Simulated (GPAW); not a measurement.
Set up this calculation in GPAW 26.7.0, as an ASE script.

```
Task                      : band structure
Functional                : PBEsol
Potentials or basis       : PAW data sets generated in the run's folder for this functional
Cutoff                    : 600 eV
Basis                     : pw
k mesh                    : 7 × 7 × 7
Occupations               : fermi-dirac, width 0.05 eV
Spin                      : spin-orbit coupling, no magnetisation
Maxiter                   : 150
Band path                 : GXMGRX,MR
Band points               : 80
spin axis theta (degrees) : 90
spin axis phi (degrees)   : 0
Soc after scf             : second variation
```

Crystal: PdAu3.

```
Au Pd
1.0
     4.07108    0.00000    0.00000
     0.00000    4.07108    0.00000
     0.00000    0.00000    4.07108
Au Pd
3 1
Direct
  0.50000 0.50000 0.00000
  0.50000 0.00000 0.50000
  0.00000 0.50000 0.50000
  0.00000 0.00000 0.00000
```

The cell comes from a database or a generator and needn't be the stable form of this composition.

These files were run (other wordings do the same):

run.py

```python
import numpy as np
from ase import Atoms
from ase.dft.bandgap import bandgap
from ase.io import write
from ase.units import GPa
from gpaw import GPAW, PW, setup_paths
from gpaw.spinorbit import soc_eigenstates

setup_paths.insert(0, '.')

atoms = Atoms(['Au', 'Au', 'Au', 'Pd'],
              cell=[[4.07108259, 0.0, 0.0],
                    [0.0, 4.07108259, 0.0],
                    [0.0, 0.0, 4.07108259]],
              scaled_positions=[[0.5, 0.5, 0.0],
                                [0.5, 0.0, 0.5],
                                [0.0, 0.5, 0.5],
                                [0.0, 0.0, 0.0]],
              pbc=True)

calc = GPAW(mode=PW(600),
            xc='PBEsol',
            kpts={'size': (7, 7, 7), 'gamma': True},
            occupations={'name': 'fermi-dirac', 'width': 0.05},
            nbands=45,
            convergence={'density': 1e-05, 'energy': 1e-05},
            maxiter=150,
            txt='gpaw.txt')
atoms.calc = calc
energy = atoms.get_potential_energy()
forces = atoms.get_forces()
stress = atoms.get_stress()
calc.write('gs.gpw')
write('result.traj', atoms)
print(f'Energy: {energy:.6f} eV')
print('Forces (eV/A):')
print(forces.round(4))
print('Stress (GPa):', (stress / GPa).round(3))
print('Fermi level:', round(calc.get_fermi_level(), 4), 'eV')
print(f'Gap: {bandgap(calc)[0]:.4f} eV, direct: {bandgap(calc, direct=True)[0]:.4f} eV')

path = atoms.cell.bandpath('GXMGRX,MR', npoints=80, eps=1e-4)
bs_calc = calc.fixed_density(kpts=path, symmetry='off', nbands=64,
                             convergence={'bands': 'CBM+6.0', 'eigenstates': 1e-6}, txt='bands.txt')
bs = bs_calc.band_structure()
bs.write('bs.json')
print(f'Gap on the path: {bandgap(bs_calc)[0]:.4f} eV')

soc = soc_eigenstates(bs_calc, theta=90, phi=0)
np.savetxt('soc_bands.dat', soc.eigenvalues(), fmt='%.4f')
mesh = soc_eigenstates('gs.gpw', theta=90, phi=0)
np.savetxt('soc_mesh.dat', mesh.eigenvalues(), fmt='%.4f')
print('Fermi level with spin-orbit coupling:', round(mesh.fermi_level, 4), 'eV')
```

Potentials or basis: PAW data sets generated in the run's folder for this functional, pw.

Launch:

```sh
$ gpaw-setup -f PBEsol Au Pd
$ OMP_NUM_THREADS=1 python run.py
```

It gave:

The pressure is -2.9 GPa and the band gap along the path is none (metal or under the smearing width).

Caveat: with these Cu and Au data sets, volumes or pressures lay over 1.5 % or 2 GPa off other programs in two to four cells of ten; spin-orbit coupling was added after a scalar SCF, so levels and gaps hold it while energy, forces, pressure and moments don't; this program's spin-orbit splittings come out too wide for heavy elements.

Wall time 90 s on 1 thread of Intel(R) Xeon(R) 6975P-C (Granite Rapids), with other jobs on the host, peak memory 0.62 GiB.
